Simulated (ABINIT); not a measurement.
## CuCl: band structure with PBEsol

The system is CuCl.

```
CELL_PARAMETERS angstrom
3.91000 0.00000 0.00000
-1.95500 3.38616 0.00000
0.00000 0.00000 6.42000
ATOMIC_POSITIONS crystal
Cu 0.66667 0.33333 0.50000
Cu 0.33333 0.66667 0.00000
Cl 0.66667 0.33333 0.88500
Cl 0.33333 0.66667 0.38500
```

| Quantity | Value |
| --- | --- |
| Program | ABINIT 10.8.3 (patched build) |
| Task | band structure |
| Functional | PBEsol |
| Potentials or basis | JTH PAW PBE v2.0 |
| Cutoff | 707 eV |
| k mesh | 8 × 8 × 4 |
| Occupations | fermi-dirac, width 0.05 eV |
| Spin | no spin polarisation |
| Fine-grid cutoff | 1306.15 eV |

| Item | Value |
| --- | --- |
| Pressure | -5.9 GPa |
| Largest force | 0.021 eV/Å |
| Band gap on the k mesh | 0.33 eV, direct |
| Band gap along the path | 0.33 eV, direct |
| Valence electrons inside the program's atomic spheres | Cu 17.33; Cl 4.31 |

Forces on the atoms (eV/Å):
```
Cu   0.000  0.000  0.021
Cu   0.000  0.000  0.021
Cl   0.000  0.000 -0.021
Cl   0.000  0.000 -0.021
```

Stress tensor (GPa, compression positive):
```
-5.81  0.00  0.00
 0.00 -5.81  0.00
 0.00  0.00 -6.00
```

Levels at the corners of the path, in eV from the valence-band top:
```csv
point,band 22,band 23,band 24,band 25,band 26,band 27,band 28,band 29,band 30,band 31
Γ,-0.43,-0.43,-0.23,0.00,0.00,0.33,2.43,6.37,6.52,6.52
M,-1.18,-1.00,-1.00,-0.58,-0.57,3.11,3.79,4.63,5.44,7.14
K,-0.98,-0.98,-0.98,-0.78,-0.78,4.36,4.36,4.58,6.30,6.76
Γ,-0.43,-0.43,-0.23,0.00,0.00,0.33,2.43,6.37,6.52,6.52
A,-0.77,-0.23,-0.23,-0.23,-0.23,1.93,1.93,5.59,5.59,6.78
L,-1.26,-0.80,-0.80,-0.77,-0.77,3.16,3.16,5.04,5.04,7.10
H,-1.07,-1.06,-1.06,-0.75,-0.75,4.11,4.11,5.58,5.58,5.77
A,-0.77,-0.23,-0.23,-0.23,-0.23,1.93,1.93,5.59,5.59,6.78
```

It took 7.7 min on 1 thread of Arm Neoverse V2, on a shared host, peak memory 0.33 GiB.

Caveat: the PAW data sets were made with another functional, which shifts forces and pressure a little. Expect the measured gap to be larger: semilocal functionals such as PBEsol lack the derivative discontinuity.
